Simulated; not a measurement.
This script for the levels without and with spin-orbit coupling of TiSe2, space group P-3m1 with the program through its Python package holds a mistake.

The script, `soc.py`:
```python
"""Levels of TiSe2 without and with spin-orbit coupling."""

import dft as az

system = (
    az.Lattice.from_parameters(3.536, 3.536, 6.004, alpha=90, beta=90, gamma=120)
    .space_group(164)
    .atom("Ti", (0.0, 0.0, 0.0))
    .atom("Se", (1 / 3, 2 / 3, 0.2552))
)

setup = system.calculation()
setup = setup.functional("PBE").basis(510)
setup = setup.kpoints(12, 12, 4).occupations(az.OccupationsMethod.FIXED)
setup = setup.band_table()
for label, variant in (("scalar-relativistic", setup), ("spin-orbit", setup.spin(soc=True))):
    r = variant.run(threads=1, backend="cpu").report
    zero = r["band_edges_ev"][0] if r.get("band_edges_ev") else r["fermi_energy_ev"]
    near = [round(e - zero, 3) for e in r["eigenvalues_ev"][0] if abs(e - zero) < 4]
    print(label)
    print("  band edges (eV):", [round(e, 3) for e in r.get("band_edges_ev") or []] or "none reported")
    print("  levels at k =", r["kpoints_frac"][0], "within 4 eV of the zero:", near)
```

```console
$ python soc.py
RunWarning: iter 1: σ=0 fill of 22 bands saw a band overlap (occupied 10.1296 eV > unoccupied 9.5353 eV) — on an unconverged iterate often a transient of an unconverged empty band; one that stands at the close is told there (band_overlap_at_count); if the run fails to converge, the spectrum is likely genuinely [...]
RunWarning: the bands overlap at the fill by count (22 filled at each k-point of a channel): the highest filled level, 10.084577 eV at k-index 0, stands 0.6073 eV over the lowest empty one, 9.477291 eV at k-index 25, so that a fill of the lowest levels lies lower and no gap is reported. A metal, or a carrier in a [...]
scalar-relativistic
  band edges (eV): none reported
  levels at k = [0.0, 0.0, 0.0] within 4 eV of the zero: [-2.748, -2.748, -0.229, -0.0, 0.0, 0.057, 0.057, 0.195, 2.878, 2.878]
spin-orbit
  band edges (eV): none reported
  levels at k = [0.0, 0.0, 0.0] within 4 eV of the zero: [-2.827, -2.827, -2.689, -2.689, -0.43, -0.43, -0.004, -0.004, -0.0, 0.0, 0.054, 0.054, 0.195, 0.195, 0.209, 0.209, 2.787, 2.787, 2.956, 2.956]
```
(Warnings from the package without file and line, shortened, repeats left out.)

No error stopped it. What is wrong with the input all the same?

The fault: fixed occupations, though the bands overlap at this level of theory. The change:

```diff
--- before
+++ after
@@ -13,3 +13,3 @@
 setup = setup.functional("PBE").basis(510)
-setup = setup.kpoints(12, 12, 4).occupations(az.OccupationsMethod.FIXED)
+setup = setup.kpoints(12, 12, 4).occupations("fermi_dirac", width=0.05)
 setup = setup.band_table()
```

With that change:

Running `python soc.py` prints:
```text
scalar-relativistic
  band edges (eV): none reported
  levels at k = [0.0, 0.0, 0.0] within 4 eV of the zero: [-2.325, -2.325, 0.169, 0.449, 0.449, 0.462, 0.462, 0.641, 3.306, 3.306]
spin-orbit
  band edges (eV): none reported
  levels at k = [0.0, 0.0, 0.0] within 4 eV of the zero: [-2.399, -2.399, -2.259, -2.259, -0.018, -0.018, 0.444, 0.444, 0.448, 0.448, 0.468, 0.468, 0.625, 0.625, 0.642, 0.642, 3.219, 3.219, 3.387, 3.387]
```

The computed bands are complete only to about 2.6 eV above the Fermi level. The starting cell is as deposited in a crystallographic database; the results hold for this polymorph, which needn't be the stable one. Gaps and levels are Kohn-Sham values on a finite set of k-points. With spin-orbit coupling each level holds one electron and, with inversion or at time-reversal points, comes in pairs; a window in energy can cut a split set. Timing: 67 s on 1 thread of Arm Neoverse V2, with other jobs on the host, peak memory 0.87 GiB.
